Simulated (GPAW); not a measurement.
Crystal: Li2S.

```
CELL_PARAMETERS angstrom
0.00000 2.84450 2.84450
2.84450 0.00000 2.84450
2.84450 2.84450 0.00000
ATOMIC_POSITIONS crystal
S 0.00000 0.00000 0.00000
Li 0.75000 0.75000 0.75000
Li 0.25000 0.25000 0.25000
```

| Item | Value |
| --- | --- |
| Program | GPAW 26.7.0 |
| Task | relaxation of cell and atoms |
| Functional | PBEsol |
| Dispersion | D3(BJ) |
| Potentials or basis | PAW data sets generated in the run's folder for this functional |
| Cutoff | 800 eV |
| Basis | pw |
| k mesh | 8 × 8 × 8 |
| Occupations | fermi-dirac, width 0.05 eV |
| Spin | no spin polarisation |

At the start: pressure -2.9 GPa; volume 15.34 Å³/atom.

Problem. How do energy, volume and symmetry change on relaxing?

Solution. Over 4 steps the energy falls by 10.2 meV/atom and the volume is 14.29 Å³/atom (-6.9 %); space group Fm-3m (No. 225, to 0.05 Å).

The path:
```tsv
step	energy change (eV)	largest force (eV/Å)	pressure (GPa)	volume (Å³)
1	0.0000	0.0000	-2.94	46.03
2	-0.0033	0.0000	-2.80	45.85
3	-0.0303	0.0000	0.23	42.64
4	-0.0305	0.0000	-0.02	42.86
```

Final structure:
```
CELL_PARAMETERS angstrom
0.00000 2.77758 2.77758
2.77758 0.00000 2.77758
2.77758 2.77758 0.00000
ATOMIC_POSITIONS crystal
S 0.00000 0.00000 0.00000
Li 0.75000 0.75000 0.75000
Li 0.25000 0.25000 0.25000
```

Caveat: the real-space grid changes only in steps as the cell moves.

Timing: the PBEsol+D3(BJ) cell relaxation behind this (3 atoms in its input) took 54 s (wall time) on one thread of Arm Neoverse V2. The host was shared with other jobs.
